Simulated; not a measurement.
A plane-wave DFT run (scalar-relativistic PAW potentials unless the input names others): input and command.

```yaml
crystal:
  lattice:
    - [-1.9101032957, 3.3083959558, 0.0]
    - [0.0, -2.2055973039, 6.2282602976]
    - [5.730309887, 3.3083959558, 0.0]
  atoms:
    - { symbol: Cd, position: [0.5, 0.0, 0.5] }
    - { symbol: Cd, position: [0.0, 0.0, 0.0] }
    - { symbol: Cl, position: [0.1145030345, 0.229006069, 0.3715010115] }
    - { symbol: Cl, position: [0.6145030345, 0.229006069, 0.8715010115] }
    - { symbol: Cl, position: [0.3854969655, 0.770993931, 0.1284989885] }
    - { symbol: Cl, position: [0.8854969655, 0.770993931, 0.6284989885] }
basis:
  ecutwfc: 420
  precision: f64
kpoints:
  mp_grid: { grid: [8, 8, 4] }
hamiltonian:
  xc: pbesol
scf:
  occupations: { method: gaussian, width: 0.02 }
  algorithm: density_mixing
  eigensolver: { kind: davidson }
output:
  forces: true
  eigenvalues: true
  stress: true
```

```bash
dft run input.yaml --threads 1 --pin off --max-ram 2560MiB --backend cpu --events-out ev --progress --plain --runs-dir out
```

Abridged log:
```
Pseudopotentials: kind: paw
Pseudopotential: Cd, paw, valence charge 20, recommended cutoff 420 eV (normal)
Pseudopotential: Cl, paw, valence charge 7, recommended cutoff 420 eV (normal)
Functional definition: PBEsol
Crystal: 6 atoms, lattice volume = 157.435 Å³
Basis set: ecut = 420 eV, 3063 PW (Γ), exchange–correlation on 54×90×90 points (8 copies of the dense FFT grid, shifted against one another)
Bands: 41, of which v1, the nominal top of the filled ones, is band 34 counted from 1 (33 counted from 0)
Symmetry: 8 space group operations
Space group: R-3m (ITA 166), of the structure as read, at distance tolerance 5.4e-5 Å
k-points: 78 of 256
Initial density: superposition of atomic densities (neutral atoms: chi_scale 0, normalization atom), corrected by the library's trained network
Initial wavefunctions: pseudopotential atomic-orbital guess
Functional: x = pbesol(κ = 0.804, μ = 0.12345679), c = pbesol(β = 0.046)
SCF iter   1: F=—  HF=-20617.900655 eV  |F-HF|=—  |Δ(HF+E_count)|=         —  Δρ=5.08e-3  dr2=5.14e-2  ethr=1.77e-3  ⟨swp⟩=14.4  Hψ=14800  notcnv=9
SCF iter   2: F=—  HF=-20617.886458 eV  |F-HF|=—  |Δ(HF+E_count)|=   1.42e-2  Δρ=1.85e-3  dr2=7.01e-3  ethr=7.56e-5  ⟨swp⟩=5.3  Hψ=7771  notcnv=0  defer=98
SCF iter   3: F=—  HF=-20617.885064 eV  |F-HF|=—  |Δ(HF+E_count)|=   1.39e-3  Δρ=4.54e-4  dr2=2.29e-4  ethr=3.39e-7  ⟨swp⟩=3.1  Hψ=13604  notcnv=0  defer=4
automatic band count: iteration 3 solves 39 bands in place of 41: the levels show a gap, and the empty bands left out lie too high to hold charge; the band table lists the bands solved (type scf.n_extra_bands for more)
SCF iter   4: F=—  HF=-20617.885140 eV  |F-HF|=—  |Δ(HF+E_count)|=   7.64e-5  Δρ=9.88e-5  dr2=1.93e-5  ethr=3.36e-7  ⟨swp⟩=2.9  Hψ=5793  notcnv=0  defer=4
SCF iter   5: F=—  HF=-20617.885165 eV  |F-HF|=—  |Δ(HF+E_count)|=   2.53e-5  Δρ=3.66e-5  dr2=2.31e-6  ethr=2.84e-8  ⟨swp⟩=3.0  Hψ=7049  notcnv=0
SCF iter   6: F=—  HF=-20617.885167 eV  |F-HF|=—  |Δ(HF+E_count)|=   1.66e-6  Δρ=1.94e-5  dr2=4.69e-7  ethr=3.40e-9  ⟨swp⟩=3.0  Hψ=7718  notcnv=0
SCF iter   7: F=-20617.885167 eV  HF=-20617.885167 eV  |F-HF|=1.30e-9  |Δ(HF+E_count)|=   6.66e-8  Δρ=5.47e-6  dr2=5.17e-8  ethr=6.89e-10  ⟨swp⟩=3.0  Hψ=7096  notcnv=0
SCF 1 converged in 7 iterations: F = -20617.885167 eV  dr2 = 5.17e-8
  Residual-converged pass: ⟨swp⟩=3.0  Hψ=6166  notcnv=0  max |occ|·‖R‖ = 6.6e-6 eV (tolerance 6.7e-6 eV) dr2=4.79e-8  dr2_onsite=2.53e-9  max |Δocc| = 0.0e0
SCF converged after 7 iterations
Free energy (F): -20617.885167 eV
Harris-Foulkes:  -20617.885167 eV  (|F-HF|=1.30e-9)
Internal energy: -20617.885167 eV  (E = F + TS)
E sigma→0 (E₀):  -20617.885167 eV
Fermi energy:    4.950674 eV
--- Forces (eV/Å), atoms counted from 1 ---
  atom   1  Cd     0.00000000     0.00000000     0.00000000
  atom   2  Cd     0.00000000     0.00000000     0.00000000
  atom   3  Cl    -0.00000026    -0.00000015     0.00008542
  atom   4  Cl    -0.00000026    -0.00000015     0.00008542
  atom   5  Cl     0.00000026     0.00000015    -0.00008542
  atom   6  Cl     0.00000026     0.00000015    -0.00008542
--- Stress (GPa, compression-positive) ---
        0.011119      -0.000006       0.000002
       -0.000006       0.011126       0.000001
        0.000002       0.000001       0.014612
  P = ⅓ Tr σ = 0.0123 GPa (0.123 kbar)
```

Apart from outputs, empty bands and the relaxation, which only the reference makes, the input differs from a reference run on usual settings in scf.algorithm: not typed → "density_mixing"; scf.eigensolver.kind: not typed → "davidson"; basis.precision: not typed → "f64". The reference, at the same geometry, ended its own course with pressure 0.01 GPa, largest force 0.000 eV/Å, gap on the mesh 3.62 eV. This run converged in 7 SCF iterations with an energy at zero smearing within 0.01 meV/atom of the reference's, pressure 0.01 GPa, largest force 0.000 eV/Å, gap on the mesh 3.62 eV.

The run took 38 s on 1 thread of Arm Neoverse V1, with other jobs on the host, peak memory 0.54 GiB.